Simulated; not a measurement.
NaH₃O₂: field gradients at two levels of theory

Cell: a computed structure from the Materials Project (it need not be an observed phase).

```cif
data_NaH3O2
_symmetry_space_group_name_H-M 'Pbca'
_symmetry_Int_Tables_number 61
_cell_length_a 6.0018
_cell_length_b 11.2530
_cell_length_c 6.1165
_cell_angle_alpha 90.000
_cell_angle_beta 90.000
_cell_angle_gamma 90.000
loop_
_atom_site_label
_atom_site_type_symbol
_atom_site_symmetry_multiplicity
_atom_site_Wyckoff_symbol
_atom_site_fract_x
_atom_site_fract_y
_atom_site_fract_z
Na Na 8 c 0.6996 0.5559 0.8581
H9 H 8 c 0.8727 0.7132 0.5679
H17 H 8 c 0.4317 0.8656 0.7166
H25 H 8 c 0.6015 0.6300 0.4310
O33 O 8 c 0.5561 0.1188 0.1215
O34 O 8 c 0.8537 0.8709 0.0363
```

One atom of each set is listed.

First run. Method: Kohn–Sham DFT, PBE, plane waves and PAW, scalar-relativistic, 420 eV cutoff, Γ-centred 4×2×4 k-points, Fermi–Dirac smearing 0.02 eV.

```csv
site,V_zz (10²¹ V/m²),η
Na,0.85,0.74
H9,3.99,0.01
H17,2.49,0.09
H25,2.54,0.08
O33,10.32,0.92
O34,10.83,0.03
```

Second run. The same atoms and settings, except that the functional is r2SCAN and the cutoff is 500 eV.

Task: Given the first result, estimate the second.

Result: 

```csv
site,V_zz,η,change of V_zz
Na,0.89,0.76,+0.04
H9,3.92,0.01,-0.07
H17,2.39,0.09,-0.10
H25,2.44,0.09,-0.10
O33,10.61,0.95,+0.29
O34,11.29,0.03,+0.46
```

The largest change of V_zz is on O34, from 10.83 to 11.29. In per cent, |V_zz| changes by +5 on Na, -4 to -2 on H, +3 to +4 on O (all sites that start above 0.5).

The lattice is static: at room temperature water may turn and average the couplings of its hydrogen.
For the first run: The largest force is 0.3 eV/Å, so the atoms aren't at the calculated equilibrium and relaxing them would move these values.

Time and hardware: of two timed runs behind this (inputs of 48 atoms), the shorter took 1.9 min of wall time and the longer 3.6 min, on one thread of Arm Neoverse V1. Launch command: `dft run input.yaml --threads 1 --pin off --max-ram 3072MiB --backend cpu --events-out ev --progress --plain --runs-dir out`. The hosts were shared, and the program was a development build.
